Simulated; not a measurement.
# ScRu: strain and displacement

```yaml
crystal:
  lattice:
    - [3.19853, 0.00000, 0.00000]
    - [0.00000, 3.19853, 0.00000]
    - [0.00000, 0.00000, 3.19853]
  atoms:
    - { symbol: Sc, position: [0.50000, 0.50000, 0.50000] }
    - { symbol: Ru, position: [0.00000, 0.00000, 0.00000] }
```

Atom numbers follow the list: Sc1, Ru2.

The conventional cell has a = 3.199 Å, b = 3.199 Å, c = 3.199 Å, α = 90.00°, β = 90.00°, γ = 90.00°. Around Sc (atom 1) lie 8 Ru at 2.77 Å. Ru (atom 2) is surrounded by 8 Sc at 2.77 Å.

Structure from Materials Project entry mp-30867 (possibly hypothetical), not relaxed further.

Spin polarisation is left out, and whether a magnetic state lies lower isn't shown here.

These are results of an electronic-structure code, DFT, LDA, PAW with the program's default frozen-core files, scalar-relativistic, not measurements.

Sampling and basis: a Γ-centred 10×10×10 k mesh, Fermi–Dirac smearing of 0.08 eV, cutoff 420 eV, no spin polarisation; the PAW files were made with PBE, and the program remakes their frozen cores for this functional.

The unchanged cell is at -8.93 GPa, so energy changes include a term −P ΔV where the volume moves.

In a metal, stresses and small energies carry noise from the k mesh.

x, y and z are the Cartesian axes of the cell as listed; fractional coordinates follow a strain, and an engineering shear is twice the off-diagonal strain component.

(1) One change gave: energy change +8.7 meV/atom; stress change (xx, yy, zz, yz, xz, xy) 2.02, 2.02, -3.60, 0.00, 0.00, 0.00 GPa, compression positive. Which change was it?
A. atom 2 (Ru) moved by (0.0800, 0.0000, 0.0000) Å
B. z strained by +3 % at fixed volume
C. x and y strained by +2 %, z held

Answers

(1) B. For x and y strained by +2 %, z held: energy change +48.6 meV/atom; stress change (xx, yy, zz, yz, xz, xy) -5.47, -5.47, -3.02, 0.00, 0.00, 0.00 GPa, compression positive. For atom 2 (Ru) moved by (0.0800, 0.0000, 0.0000) Å: energy change +7.4 meV/atom; stress change (xx, yy, zz, yz, xz, xy) 0.10, 0.30, 0.30, 0.00, 0.00, 0.00 GPa, compression positive; change of the force on Ru2 (-0.369, 0.000, 0.000) eV/Å.

Run times: 4 timed runs behind this (inputs of 2 atoms) took 5.1 to 11 s of wall time each, on one thread of Arm Neoverse V2 (where recorded). Some hosts were shared, so the times are rough. The program was a development build.
